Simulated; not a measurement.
**BiSb under changes of volume**

One of the cells (34.126 Å³/atom); the others are scaled copies at fixed shape and fractional positions:

```
Bi Sb
1.0
     2.22630    1.28535    3.97515
    -2.22630    1.28535    3.97515
     0.00000   -2.57070    3.97515
Bi Sb
1 1
Direct
  0.23197 0.23197 0.23197
  0.76803 0.76803 0.76803
```

The cell comes from a database or a generator and needn't be the stable form of this composition.

```yaml
Program: an electronic-structure code
Functional: PBE
Potentials_or_basis: all-electron LAPW, scalar-relativistic
Cutoff: 235 eV (chosen from the basis error)
Basis_error_allowed: 0.0005 eV/atom
k_mesh: 7 × 7 × 7
Occupations: fermi-dirac, width 0.05 eV
Spin: no spin polarisation
```

```csv
volume (Å³/atom),energy over the lowest point (meV/atom),pressure (GPa),gap on the mesh (eV),largest force (eV/Å)
32.078,32.31,4.3,0.30,0.472
32.761,16.83,3.0,0.30,0.350
33.443,6.65,1.8,0.29,0.236
34.126,1.21,0.8,0.29,0.130
34.808,0.00,-0.2,0.28,0.030
35.491,2.59,-1.0,0.27,0.063
36.173,?,?,?,?
```

Task: What does the run at 36.173 Å³/atom give?

Result: Energy over the lowest point 8.58 meV/atom; pressure -1.8 GPa; gap on the mesh 0.27 eV; largest force 0.149 eV/Å.

Worked out: A Birch-Murnaghan fit of order 3 (a polynomial in V^(-2/3)) to the other rows has its minimum at 34.67 Å³/atom with B0 = V·E''(V) = 46 GPa and B' = 4.6 at fixed shape and positions, which overstates the stiffness. It gives 8.57 meV/atom at 36.173 Å³/atom, against the run's 8.58, and -dE/dV = -1.8 GPa, against -1.8. A straight line through the other rows of the gap, of slope -0.296 eV per unit of ln V, extrapolates to 0.27 eV, against the run's 0.27.

Energies are extrapolated to zero smearing.

Caveats: spin-orbit coupling is left out, which as a rule narrows the gap of such compounds by several tenths of an eV; an odd mesh through Γ misses points on the zone boundary, where band edges often lie.

Time and hardware: 7 timed runs behind this (PBE single point; inputs of 2 atoms) needed 30 to 38 s of wall time each (median 33 s), on one thread of Arm Neoverse V2. Launch command: `dft run input.yaml --threads 1 --pin off --max-ram 3072MiB --backend cpu --events-out ev --progress --plain --runs-dir out`. The hosts were shared with other jobs. The program was a development build.
